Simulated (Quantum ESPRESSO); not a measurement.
# Ta2CS2 (P-3m1) in Quantum ESPRESSO: reference runs

Reference runs on Ta2CS2: the cell as given and a disturbed copy.

Program: Quantum ESPRESSO 7.5. These are calculated values, not measurements. Logs are shortened: lines on timing, memory, paths and dates and some standing lists are left out, and cuts for length are marked.

### 1 Starting point

Symmetry: P-3m1, No. 164, trigonal system. The conventional cell has a = 3.287 Å, b = 3.287 Å, c = 8.824 Å, α = 90.00°, β = 90.00°, γ = 120.00°. Around Ta (site symmetry 3m) lie 3 C at 2.24 Å and 3 S at 2.48 Å. S (site symmetry 3m) is surrounded by 3 Ta at 2.48 Å. C (site symmetry -3m) has 6 Ta at 2.24 Å as nearest neighbours.

The cell comes from a database or a generator and needn't be the stable form of this composition.

### 2 Single point, PBE

The input, pw.in:

```
&CONTROL
  calculation = 'scf'
  prefix = 'pwscf'
  outdir = './tmp'
  pseudo_dir = './pseudo'
  tprnfor = .true.
  tstress = .true.
  disk_io = 'nowf'
/
&SYSTEM
  ibrav = 0
  nat = 5
  ntyp = 3
  ecutwfc = 55
  ecutrho = 440
  nbnd = 30
  occupations = 'smearing'
  smearing = 'fd'
  degauss = 0.00367493
/
&ELECTRONS
  conv_thr = 1d-09
  electron_maxstep = 120
  mixing_beta = 0.5
/
ATOMIC_SPECIES
Ta   180.9479 Ta_pbe_v1.uspp.F.UPF
S     32.0600 s_pbe_v1.4.uspp.F.UPF
C     12.0110 C.pbe-n-kjpaw_psl.1.0.0.UPF
CELL_PARAMETERS angstrom
   3.2867645185    0.0000000000    0.0000000000
  -1.6433822592    2.8464215693    0.0000000000
   0.0000000000    0.0000000000    8.8236946500
ATOMIC_POSITIONS crystal
Ta     0.3333333333    0.6666666667    0.1341749200
Ta     0.6666666667    0.3333333333    0.8658250800
S      0.6666666667    0.3333333333    0.3158806600
S      0.3333333333    0.6666666667    0.6841193400
C      0.0000000000    0.0000000000    0.0000000000
K_POINTS automatic
9 9 3 0 0 0
```

Potentials or basis: SSSP 1.3 efficiency PBE.

Launch:

```console
OMP_NUM_THREADS=1 pw.x -in pw.in > pw.out
```

pw.out:

```text
This program is part of the open-source Quantum ESPRESSO suite
     for quantum simulation of materials; please cite
         "P. Giannozzi et al., J. Phys.:Condens. Matter 21 395502 (2009);
         "P. Giannozzi et al., J. Phys.:Condens. Matter 29 465901 (2017);
         "P. Giannozzi et al., J. Chem. Phys. 152 154105 (2020);
     in publications or presentations arising from this work. More details at

     file C.pbe-n-kjpaw_psl.1.0.0.UPF: wavefunction(s)  2S 2P renormalized
     Message from routine setup:
     using ibrav=0 with symmetry is DISCOURAGED, use correct ibrav instead

     G-vector sticks info
     --------------------
     sticks:   dense  smooth     PW     G-vecs:    dense   smooth      PW
     Sum        1159     583    169                86721    30649    4939

     Using Slab Decomposition

     bravais-lattice index     =            0
     lattice parameter (alat)  =       6.2111  a.u.
     unit-cell volume          =     557.0766 (a.u.)^3
     number of atoms/cell      =            5
     number of atomic types    =            3
     number of electrons       =        42.00
     number of Kohn-Sham states=           30
     kinetic-energy cutoff     =      55.0000  Ry
     charge density cutoff     =     440.0000  Ry
     scf convergence threshold =      1.0E-09
     mixing beta               =       0.5000
     number of iterations used =            8  plain     mixing
     Exchange-correlation= SLA  PW   PBX  PBC
                           (   1   4   3   4   0   0   0)

     celldm(1)=   6.211085  celldm(2)=   0.000000  celldm(3)=   0.000000
     celldm(4)=   0.000000  celldm(5)=   0.000000  celldm(6)=   0.000000

     crystal axes: (cart. coord. in units of alat)
               a(1) = (   1.000000   0.000000   0.000000 )
               a(2) = (  -0.500000   0.866025   0.000000 )
               a(3) = (   0.000000   0.000000   2.684614 )

     reciprocal axes: (cart. coord. in units 2 pi/alat)
               b(1) = (  1.000000  0.577350 -0.000000 )
               b(2) = (  0.000000  1.154701  0.000000 )
               b(3) = (  0.000000 -0.000000  0.372493 )

     PseudoPot. # 1 for Ta read from file:
     Ta_pbe_v1.uspp.F.UPF
     Pseudo is Ultrasoft + core correction, Zval = 13.0
     Generated by new atomic code, or converted to UPF format
     Using radial grid of  921 points,  7 beta functions with:
                l(1) =   0
                l(2) =   0
                l(3) =   1
                l(4) =   1
                l(5) =   2
                l(6) =   2
                l(7) =   3
     Q(r) pseudized with  6 coefficients,  rinner =    1.300   1.300   1.300
                                                       1.300   1.300   1.300
                                                       1.300

     PseudoPot. # 2 for S  read from file:
     s_pbe_v1.4.uspp.F.UPF
     Pseudo is Ultrasoft + core correction, Zval =  6.0
     Generated by new atomic code, or converted to UPF format
     Using radial grid of  907 points,  6 beta functions with:
                l(1) =   0
                l(2) =   0
                l(3) =   1
                l(4) =   1
                l(5) =   2
                l(6) =   2
     Q(r) pseudized with  8 coefficients,  rinner =    1.300   1.300   1.300
                                                       1.300   1.300

     PseudoPot. # 3 for C  read from file:
     C.pbe-n-kjpaw_psl.1.0.0.UPF
     Pseudo is Projector augmented-wave + core cor, Zval =  4.0
     Generated using "atomic" code by A. Dal Corso  v.5.1
     Shape of augmentation charge: PSQ
     Using radial grid of 1073 points,  4 beta functions with:
                l(1) =   0
                l(2) =   0
                l(3) =   1
                l(4) =   1
     Q(r) pseudized with 0 coefficients

     atomic species   valence    mass     pseudopotential
     Ta               13.00   180.94790     Ta( 1.00)
     S                 6.00    32.06000     S ( 1.00)
     C                 4.00    12.01100     C ( 1.00)

     12 Sym. Ops., with inversion, found

   Cartesian axes

     site n.     atom                  positions (alat units)
         1        Ta     tau(   1) = (  -0.0000000   0.5773503   0.3602079  )
         2        Ta     tau(   2) = (   0.5000000   0.2886751   2.3244063  )
         3        S      tau(   3) = (   0.5000000   0.2886751   0.8480177  )
         4        S      tau(   4) = (  -0.0000000   0.5773503   1.8365965  )
         5        C      tau(   5) = (   0.0000000   0.0000000   0.0000000  )

     number of k points=    31  Fermi-Dirac smearing, width (Ry)=  0.0037
                       cart. coord. in units 2pi/alat
        k(    1) = (   0.0000000   0.0000000   0.0000000), wk =   0.0082305
        k(    2) = (   0.0000000   0.0000000   0.1241643), wk =   0.0164609
        k(    3) = (   0.0000000   0.1283001   0.0000000), wk =   0.0493827
        k(    4) = (   0.0000000   0.1283001   0.1241643), wk =   0.0493827
        k(    5) = (   0.0000000   0.2566001   0.0000000), wk =   0.0493827
        k(    6) = (   0.0000000   0.2566001   0.1241643), wk =   0.0493827
[... 23 lines left out ...]
        k(   30) = (  -0.1111111   0.4490502  -0.1241643), wk =   0.0987654
        k(   31) = (  -0.2222222   0.5132002  -0.1241643), wk =   0.0987654

     Dense  grid:    86721 G-vectors     FFT dimensions: (  45,  45, 120)

     Smooth grid:    30649 G-vectors     FFT dimensions: (  30,  30,  80)

     Initial potential from superposition of free atoms

     starting charge      41.9977, renormalised to      42.0000

     negative rho (up, down):  1.893E-01 0.000E+00
     Starting wfcs are   38 randomized atomic wfcs

     Self-consistent Calculation

     iteration #  1     ecut=    55.00 Ry     beta= 0.50
     Davidson diagonalization with overlap
     ethr =  1.00E-02,  avg # of iterations =  3.3

     negative rho (up, down):  1.946E-01 0.000E+00
[... 85 lines left out ...]
     iteration # 11     ecut=    55.00 Ry     beta= 0.50
     Davidson diagonalization with overlap
     ethr =  2.55E-12,  avg # of iterations =  2.4

     negative rho (up, down):  2.018E-01 0.000E+00

     End of self-consistent calculation

          k = 0.0000 0.0000 0.0000 (  3861 PWs)   bands (ev):

   -56.3625 -56.3253 -23.0918 -22.7540 -22.7540 -22.6811 -22.6811 -22.6529
    -2.3182  -1.5097   0.3907   5.2869   7.3799   7.3799   7.8345  10.0110
    10.0110  10.9980  11.5630  11.5630  12.0080  12.0080  12.1497  14.1108
    14.1108  14.3820  15.3814  15.3814  16.8558  19.0961
[... 206 lines left out ...]
   -56.3300 -56.3216 -23.1098 -23.0600 -22.9718 -22.8369 -22.7494 -22.6861
    -0.3168  -0.2146   0.8671   5.6484   6.6446   7.2718   7.5313   8.1279
     8.4174   8.7317   8.8675   9.3873  12.0591  13.3806  14.4904  14.9235
    15.3203  15.9108  16.7735  17.4689  17.8373  18.8017

     the Fermi energy is    12.2113 ev

!    total energy              =    -350.75056966 Ry
     estimated scf accuracy    <          3.5E-11 Ry
     smearing contrib. (-TS)   =      -0.00069489 Ry
     internal energy E=F+TS    =    -350.74987477 Ry

     The total energy is F=E-TS. E is the sum of the following terms:
     one-electron contribution =    -176.11677642 Ry
     hartree contribution      =     105.22312944 Ry
     xc contribution           =    -106.13377313 Ry
     ewald contribution        =    -167.55215221 Ry
     one-center paw contrib.   =      -6.17030246 Ry

     convergence has been achieved in  11 iterations

     negative rho (up, down):  2.018E-01 0.000E+00

     Forces acting on atoms (cartesian axes, Ry/au):

     atom    1 type  1   force =     0.00000000    0.00000000   -0.00888884
     atom    2 type  1   force =     0.00000000    0.00000000    0.00888884
     atom    3 type  2   force =     0.00000000    0.00000000    0.01010978
     atom    4 type  2   force =     0.00000000    0.00000000   -0.01010978
     atom    5 type  3   force =     0.00000000    0.00000000    0.00000000

     Total force =     0.019038     Total SCF correction =     0.000008

     Computing stress (Cartesian axis) and pressure

     negative rho (up, down):  2.018E-01 0.000E+00
          total   stress  (Ry/bohr**3)                   (kbar)     P=       14.67
   0.00006090  -0.00000000   0.00000000            8.96       -0.00        0.00
  -0.00000000   0.00006090   0.00000000           -0.00        8.96        0.00
  -0.00000000  -0.00000000   0.00017733           -0.00       -0.00       26.09

=------------------------------------------------------------------------------=
   JOB DONE.
=------------------------------------------------------------------------------=
```

Wall time 1.8 min (1 thread of Arm Neoverse V1, shared host); peak memory 0.62 GiB.

What came out:

```yaml
Free_energy: -4772.2046 eV
Pressure: 1.5 GPa
Largest_force: 0.260 eV/Å
Band_gap_on_the_k_mesh: none (metal or under the smearing width)
```

Forces in eV/Å, atoms in the order of the input:
```
Ta   0.000  0.000 -0.229
Ta   0.000  0.000  0.229
S    0.000  0.000  0.260
S    0.000  0.000 -0.260
C    0.000  0.000  0.000
```

Caveat: this functional lacks dispersion, which binds the layers, so the pressure and a relaxed spacing across them are unreliable. The run has no spin-orbit coupling, so splittings on Ta are missing.

### 3 Single point, PBE (atoms moved at random, drawn with an rms of 0.05 Å)

Edit pw.in of step 2 so:

```diff
@@ -34,7 +34,7 @@
 ATOMIC_POSITIONS crystal
-Ta     0.3333333333    0.6666666667    0.1341749200
-Ta     0.6666666667    0.3333333333    0.8658250800
-S      0.6666666667    0.3333333333    0.3158806600
-S      0.3333333333    0.6666666667    0.6841193400
-C      0.0000000000    0.0000000000    0.0000000000
+Ta     0.3370610000    0.6642600000    0.1323620000
+Ta     0.6619400000    0.3312230000    0.8716040000
+S      0.6794690000    0.3353600000    0.3152360000
+S      0.3266180000    0.6520920000    0.6827400000
+C     -0.0189370000   -0.0201460000   -0.0052040000
 K_POINTS automatic
```

Potentials or basis: SSSP 1.3 efficiency PBE.

Launch:

```console
OMP_NUM_THREADS=1 pw.x -in pw.in > pw.out
```

Wall time 5.5 min (1 thread of Arm Neoverse V1, shared host); peak memory 0.77 GiB.

It converged, with:

| Item | Value |
| --- | --- |
| Free energy | -4772.1110 eV |
| Pressure | 2.1 GPa |
| Largest force | 1.711 eV/Å |
| Band gap on the k mesh | none (metal or under the smearing width) |

Forces on the atoms (eV/Å):
```
Ta  -0.212 -0.249  0.346
Ta  -0.039 -0.541 -1.623
S   -0.205 -0.134  0.076
S   -0.082  0.104  0.362
C    0.538  0.820  0.839
```

Stress tensor (GPa, compression positive):
```
 1.37  0.15 -1.07
 0.15  1.33 -0.70
-1.07 -0.70  3.63
```

Levels at points of the mesh, in eV from the Fermi level:
```tsv
k point	band 18	band 19	band 20	band 21	band 22	band 23	band 24	band 25
(0.00, 0.00, 0.00)	-1.21	-0.75	-0.67	-0.04	-0.01	0.16	2.13	2.21
```
